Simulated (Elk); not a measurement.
Crystal: LiH.

```
CELL_PARAMETERS angstrom
0.00000 2.03675 2.03675
2.03675 0.00000 2.03675
2.03675 2.03675 0.00000
ATOMIC_POSITIONS crystal
Li 0.00000 0.00000 0.00000
H 0.50000 0.50000 0.50000
```

Base run:

- Program: Elk 11.2.3 (patched build)
- Functional: TB-mBJ
- Potentials or basis: APW+lo
- rgkmax: 8
- k mesh: 11 × 11 × 11
- Occupations: fermi-dirac, width 0.05 eV
- Spin: no spin polarisation

Its results: band gap on the k mesh 5.22 eV, direct.

Task: The run is repeated on the same cell with these changes: functional from TB-mBJ to LDA. What comes out?

Result: Band gap on the k mesh 2.85 eV, direct.

Caveats: the mesh misses the band edges, which the band path finds closer together; this is a model potential without an energy functional, so only levels have meaning (some runs).

Wall times with 2 atoms in the input: LDA band structure, 6.1 s; TB-mBJ band structure, 12 s. They ran on 4 threads of Arm Neoverse V1. Launch command: `OMP_NUM_THREADS=4 elk`. This isn't a like-for-like benchmark. The hosts were shared with other jobs.
